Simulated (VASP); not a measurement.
# LiF (Griceite) (Fm-3m) in VASP: further runs, part 2 of 2

VASP 6.6.1. The steps go on from the part before.

## 3. Phonons, PBEsol

POSCAR

```
LiF
1.0
    0.0000000000      1.9984797588      1.9984797588
    1.9984797588      0.0000000000      1.9984797588
    1.9984797588      1.9984797588      0.0000000000
  Li              F
     1     1
Direct
     0.0000000000000000    0.0000000000000000    0.0000000000000000
     0.5000000000000000    0.5000000000000000    0.5000000000000000
```

INCAR.step1

```
ALGO = Normal
EDIFF = 1E-8
EDIFFG = -0.002
ENCUT = 600
GGA = PS
IBRION = 2
ISIF = 3
ISMEAR = 0
LASPH = T
LCHARG = F
LREAL = F
LWAVE = F
NELM = 80
NSW = 40
PREC = Accurate
SIGMA = 0.03
```

INCAR.step2

```
ALGO = Normal
EDIFF = 1E-8
ENCUT = 600
GGA = PS
IBRION = 6
ISIF = 2
ISMEAR = 0
LASPH = T
LCHARG = F
LREAL = F
LWAVE = F
NELM = 80
NFREE = 2
NSW = 1
POTIM = 0.015
PREC = Accurate
SIGMA = 0.03
```

KPOINTS

```
k-points
0
Gamma
  12 12 12
```

Potentials or basis: VASP PAW PBE potentials, release 64 (Li_sv, F).

Started as:

```bash
> cat potpaw_PBE.64/Li_sv/POTCAR potpaw_PBE.64/F/POTCAR > POTCAR
> cp INCAR.step1 INCAR
> mpirun -np 1 vasp_std > vasp.out
> cp CONTCAR POSCAR
> cp INCAR.step2 INCAR
> mpirun -np 1 vasp_std > vasp.out
```

OUTCAR:

```text
EDIFF = 1E-8
   ENCUT = 600
   GGA = PS
   IBRION = 6
   ISIF = 2
   ISMEAR = 0
   LASPH = T
   LREAL = F
   NELM = 80
   NFREE = 2
   NSW = 1
   POTIM = 0.015
   PREC = Accurate

 ion  position               nearest neighbor table
   1  0.000  0.000  0.000-   2 2.00   2 2.00   2 2.00   2 2.00   2 2.00   2 2.00
   2  0.500  0.500  0.500-   1 2.00   1 2.00   1 2.00   1 2.00   1 2.00   1 2.00

  LATTYP: Found a face centered cubic cell.
 ALAT       =     3.9982583149

  Lattice vectors:

 A1 = (   0.0000000000,   1.9991291574,   1.9991291574)
 A2 = (   1.9991291574,   0.0000000000,   1.9991291574)
 A3 = (   1.9991291574,   1.9991291574,   0.0000000000)

Analysis of symmetry for initial positions (statically):
=====================================================================
 Subroutine PRICEL returns:
 Original cell was already a primitive cell.

 Routine SETGRP: Setting up the symmetry group for a
 face centered cubic supercell.

 Subroutine GETGRP returns: Found 48 space group operations
 (whereof 48 operations were pure point group operations)
 out of a pool of 48 trial point group operations.

The static configuration has the point symmetry O_h .

Analysis of symmetry for dynamics (positions and initial velocities):
=====================================================================
 Subroutine PRICEL returns:
 Original cell was already a primitive cell.

 Routine SETGRP: Setting up the symmetry group for a
 face centered cubic supercell.

 Subroutine GETGRP returns: Found 48 space group operations
 (whereof 48 operations were pure point group operations)
 out of a pool of 48 trial point group operations.

The dynamic configuration has the point symmetry O_h .

 Subroutine INISYM returns: Found 48 space group operations
 (whereof 48 operations are pure point group operations),
 and found     1 'primitive' translations

----------------------------------------------------------------------------------------

                                     Primitive cell

  volume of cell :      15.9791

  direct lattice vectors                    reciprocal lattice vectors
     0.000000000  1.999129157  1.999129157    -0.250108903  0.250108903  0.250108903
     1.999129157  0.000000000  1.999129157     0.250108903 -0.250108903  0.250108903
     1.999129157  1.999129157  0.000000000     0.250108903  0.250108903 -0.250108903

  length of vectors
     2.827195567  2.827195567  2.827195567     0.433201327  0.433201327  0.433201327

  position of ions in fractional coordinates (direct lattice)
     0.000000000  0.000000000  0.000000000
     0.500000000  0.500000000  0.500000000

  ion indices of the primitive-cell ions
   primitive index   ion index
                 1           1
[... 110 lines left out ...]
   NGX = 11   NGY = 11   NGZ = 11

--------------------------------------- Ionic step        1  -------------------------------------------

 number of electron      10.0000000 magnetization

 number of electron       9.9999995 magnetization

 Free energy of the ion-electron system (eV)
  ---------------------------------------------------
  ext. energy  EPLUGINS =         0.00000000
  ---------------------------------------------------
  free energy    TOTEN  =        -9.85499028 eV

  energy without entropy =       -9.85499028  energy(sigma->0) =       -9.85499028

------------------------ aborting loop because EDIFF is reached ----------------------------------------

  FORCE on cell =-STRESS in cart. coord.  units (eV):
  Direction    XX          YY          ZZ          XY          YZ          ZX
  --------------------------------------------------------------------------------------
  -------------------------------------------------------------------------------------
  Total        0.0012366      0.0012366      0.0012366      0.0000000      0.0000000      0.0000000
  in kB        0.1239923      0.1239923      0.1239923      0.0000000      0.0000000      0.0000000
  external PRESSURE =       0.1239923 kB  Pullay stress =       0.0000000 kB
[... 131 lines left out ...]
--------------------------------------- Ionic step        5  -------------------------------------------

 number of electron       9.9999996 magnetization

 Free energy of the ion-electron system (eV)
  ---------------------------------------------------
  ext. energy  EPLUGINS =         0.00000000
  ---------------------------------------------------
  free energy    TOTEN  =        -9.85477881 eV

  energy without entropy =       -9.85477881  energy(sigma->0) =       -9.85477881

 E-fermi :  -0.6892     XC(G=0): -10.3140

 val. band max:       -0.9755787207   @ k =   0.0000   0.0000   0.0000
 cond. band min:       8.1392631555   @ k =   0.0000   0.0000   0.0000
 fundamental gap:      9.1148418762
 Fermi energy:        -0.6892329403

 k-point     1 :       0.0000    0.0000    0.0000
  band No.  band energies     occupation
      1     -41.1324      2.00000
      2     -20.9016      2.00000
      3      -0.9760      2.00000
      4      -0.9756      2.00000
      5      -0.9756      2.00000
      6       8.1393      0.00000
      7      23.0992      0.00000
      8      23.0993      0.00000
      9      23.1396      0.00000
[... 265 lines left out ...]
 k-point    24 :      -0.4167    0.1667    0.0000
  band No.  band energies     occupation
      1     -41.0563      2.00000
      2     -20.3678      2.00000
      3      -3.4591      2.00000
      4      -1.9498      2.00000
      5      -1.3441      2.00000
      6      10.8211      0.00000
      7      15.0425      0.00000
      8      18.1301      0.00000
      9      18.2835      0.00000

 [... further k-points ...]

------------------------ aborting loop because EDIFF is reached ----------------------------------------

  FORCE on cell =-STRESS in cart. coord.  units (eV):
  Direction    XX          YY          ZZ          XY          YZ          ZX
  --------------------------------------------------------------------------------------
  -------------------------------------------------------------------------------------
  Total        0.0047941      0.0010513      0.0010513      0.0000000      0.0000000      0.0000000
  in kB        0.4806860      0.1054115      0.1054115      0.0000000      0.0000000      0.0000000
  external PRESSURE =       0.2305030 kB  Pullay stress =       0.0000000 kB
[... 17 lines left out ...]
  FREE ENERGIE OF THE ION-ELECTRON SYSTEM (eV)
  ---------------------------------------------------
  free  energy   TOTEN  =        -9.8547788148 eV

  energy  without entropy=       -9.8547788148  energy(sigma->0) =       -9.85477881

 INTERNAL STRAIN TENSORS FROM DISPLACED ATOMS
 ============================================

 INTERNAL STRAIN TENSOR FOR ION    1 for displacements in x,y,z  (eV/Angst):
          X           Y           Z          XY          YZ          ZX
  --------------------------------------------------------------------------------
  x     0.00000     0.00000     0.00000     0.00000     0.00000     0.00000
  y     0.00000     0.00000     0.00000     0.00000     0.00000     0.00000
  z     0.00000     0.00000     0.00000     0.00000     0.00000     0.00000

 INTERNAL STRAIN TENSOR FOR ION    2 for displacements in x,y,z  (eV/Angst):
          X           Y           Z          XY          YZ          ZX
  --------------------------------------------------------------------------------
  x     0.00000     0.00000     0.00000     0.00000     0.00000     0.00000
  y     0.00000     0.00000     0.00000     0.00000     0.00000     0.00000
  z     0.00000     0.00000     0.00000     0.00000     0.00000     0.00000

 Eigenvectors and eigenvalues of the dynamical matrix
 ----------------------------------------------------

   1 f  =    9.475848 THz    59.538509 2PiTHz  316.080264 cm-1    39.188941 meV
             X         Y         Z           dx          dy          dz
      0.000000  0.000000  0.000000     0.854469    0.000000    0.000000
      1.999129  1.999129  1.999129    -0.519502    0.000000    0.000000
[... 21 lines left out ...]
   6 f/i=    0.003738 THz     0.023486 2PiTHz    0.124681 cm-1     0.015459 meV
             X         Y         Z           dx          dy          dz
      0.000000  0.000000  0.000000    -0.100185   -0.311646   -0.403388
      1.999129  1.999129  1.999129    -0.164783   -0.512590   -0.663487

 ELASTIC MODULI CONTR FROM IONIC RELAXATION (kBar)
 Direction    XX          YY          ZZ          XY          YZ          ZX
 --------------------------------------------------------------------------------
 XX           0.0000      0.0000      0.0000      0.0000      0.0000      0.0000
 YY           0.0000      0.0000      0.0000      0.0000      0.0000      0.0000
 ZZ           0.0000      0.0000      0.0000      0.0000      0.0000      0.0000
 XY           0.0000      0.0000      0.0000      0.0000      0.0000      0.0000
 YZ           0.0000      0.0000      0.0000      0.0000      0.0000      0.0000
 ZX           0.0000      0.0000      0.0000      0.0000      0.0000      0.0000
 --------------------------------------------------------------------------------
```

OUTCAR.step1:

```text
EDIFF = 1E-8
   EDIFFG = -0.002
   ENCUT = 600
   GGA = PS
   IBRION = 2
   ISIF = 3
   ISMEAR = 0
   LASPH = T
   LREAL = F
   NELM = 80
[... 579 lines left out ...]
  -------------------------------------------------------------------------------------
  Total        0.0014970      0.0014970      0.0014970      0.0000000     -0.0000000      0.0000000
  in kB        0.1500987      0.1500987      0.1500987      0.0000000     -0.0000000      0.0000000
  external PRESSURE =       0.1500987 kB  Pullay stress =       0.0000000 kB
[... 17 lines left out ...]
  FREE ENERGIE OF THE ION-ELECTRON SYSTEM (eV)
  ---------------------------------------------------
  free  energy   TOTEN  =        -9.8549157327 eV

  energy  without entropy=       -9.8549157327  energy(sigma->0) =       -9.85491573

 reached required accuracy - stopping structural energy minimisation
```

OSZICAR.step1:

```text
N       E                     dE             d eps       ncg     rms          rms(c)
DAV:   1     0.338216912729E+02    0.33822E+02   -0.61908E+03  1352   0.125E+03
DAV:   2    -0.923562717640E+01   -0.43057E+02   -0.42562E+02  1455   0.219E+02
DAV:   3    -0.102674230672E+02   -0.10318E+01   -0.10301E+01  1675   0.324E+01
[... 24 lines left out ...]
DAV:   3    -0.985491594692E+01    0.55264E-07   -0.36528E-07  1721   0.777E-03    0.298E-03
DAV:   4    -0.985491574718E+01    0.19973E-06   -0.12949E-07  1945   0.378E-03    0.176E-04
DAV:   5    -0.985491571676E+01    0.30422E-07   -0.46783E-09   848   0.800E-04    0.614E-05
DAV:   6    -0.985491573521E+01   -0.18447E-07   -0.46734E-10   683   0.253E-04    0.153E-05
DAV:   7    -0.985491573272E+01    0.24875E-08   -0.67555E-11   683   0.937E-05
   3 F= -.98549157E+01 E0= -.98549157E+01  d E =-.513169E-05
```

Run time: 54 s. Hardware: 1 thread of Intel Xeon Platinum 8488C (Sapphire Rapids), shared host; peak memory 0.17 GiB.

What came out:

```
Relaxed volume                                          : 7.99 Å³/atom
Relaxed cell                                            : a = 2.827 Å, b = 2.827 Å, c = 2.827 Å, α = 60.00°, β = 60.00°, γ = 60.00°
Space group after relaxing (to 0.05 Å)                  : Fm-3m (No. 225)
Highest phonon frequency at Γ, LO-TO splitting left out : 316 cm⁻¹
```

Final structure:
```
CELL_PARAMETERS angstrom
0.00000 1.99913 1.99913
1.99913 0.00000 1.99913
1.99913 1.99913 0.00000
ATOMIC_POSITIONS crystal
Li 0.00000 0.00000 0.00000
F 0.50000 0.50000 0.50000
```

Phonon frequencies in cm⁻¹ (negative: imaginary):
```csv
q point,frequencies
"(0.000, 0.000, 0.000)",0 0 0 316 316 316
```

Caveat: the cutoff is under 1.25 times the usual one of these potentials, so pressure, stress and relaxed cells hold a basis-set (Pulay) error; the PAW data sets were made with another functional, which shifts forces and pressure a little.

## 4. How close it comes

Step 2. A measured high-frequency dielectric constant of LiF is 1.93 (a printed reference work, monograph); the calculated 2.06 misses it by +6.6 %.
